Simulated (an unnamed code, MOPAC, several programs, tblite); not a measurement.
**LuBi2O4Cl (P4/mmm) from semi-empirical methods to plane-wave DFT**

LuBi2O4Cl (started from an entry of an open crystallographic database), relaxed with r2SCAN+rVV10 in the unnamed code, was computed with several methods. Space group P4/mmm (No. 123), tetragonal; a = 3.817 Å, c = 8.844 Å in the conventional setting, 16.11 Å³ an atom. Lu is surrounded by 8 O at 2.33 Å; Bi is surrounded by 4 O at 2.21 Å and 4 Cl at 3.33 Å; Cl is surrounded by 8 Bi at 3.33 Å; O is surrounded by 2 Bi at 2.21 Å and 2 Lu at 2.33 Å. (Simulation; spin polarisation is off.)

```
Lu Bi Cl O
1.0
     3.81737    0.00000    0.00000
     0.00000    3.81737    0.00000
     0.00000    0.00000    8.84354
Lu Bi Cl O
1 2 1 4
Direct
  0.00000 0.00000 0.00000
  0.50000 0.50000 0.72140
  0.50000 0.50000 0.27860
  0.00000 0.00000 0.50000
  0.50000 0.00000 0.84844
  0.00000 0.50000 0.84844
  0.50000 0.00000 0.15156
  0.00000 0.50000 0.15156
```

Gaps and times are for a single point on this cell; volume and bulk modulus come from each method's own relaxation or energy curve at fixed shape, which is too stiff where a cell has free coordinates or axes. Times are rough, from shared hosts (Arm Neoverse V1), and each method has its own mesh and cell size. A double dagger marks a value from a curve with shape and coordinates held. PM7 (MOPAC), GFN1-xTB (tblite), GFN2-xTB (tblite) treat a cluster of cells at its zone centre, which samples few k points: where these miss a band edge, the gap comes out too large for that reason alone. Gaps from k meshes are read at a limited set of points (mesh, symmetry points, PBE's band edges), so each method's own least gap may be somewhat smaller. xTB and the PM methods were fitted mostly to molecules, and can miss a solid's gap by electronvolts. Curves at held shape can't give the bulk modulus of a layered or molecular crystal, so none is listed. d marks a direct gap, i an indirect one (no mark: not told apart), a dash a value that wasn't computed or didn't pass its checks.

| method | kind | gap (eV) | own volume (Å³/atom) | bulk modulus (GPa) | atoms computed | processor time |
| --- | --- | --- | --- | --- | --- | --- |
| GFN1-xTB (tblite) | tight binding | 1.55 | 17.12‡ | – | 72 | – |
| light PBE (260 eV and a coarse mesh) | light plane-wave | 1.43 i | – | – | 8 | 4 s |
| GFN2-xTB (tblite) | tight binding | 1.44 | 16.79‡ | – | 72 | – |
| PBE | semilocal | 1.32 i | – | – | 8 | 18 s |
| r2SCAN | semilocal | 1.79 i | – | – | 8 | 40 s |
| PM7 (MOPAC) | semi-empirical | 3.48 | – | – | 72 | – |

Against r2SCAN (1.79 eV) and with closed or daggered gaps left aside, the nearest gap at the points sampled is that of GFN1-xTB (tblite) (-0.24 eV) and the farthest that of PM7 (MOPAC) (+1.69 eV). r2SCAN is only a yardstick of convenience: semilocal gaps usually lie below measured ones, which GLLB-SC and hybrids aim to mend.

Runs without a result: GLLB-SC (GPAW) (single point).

Spin-orbit coupling is left out; in compounds of Pb, Bi, Tl or Hg it can lower a gap by up to about 1 eV, split its edges or invert the bands.
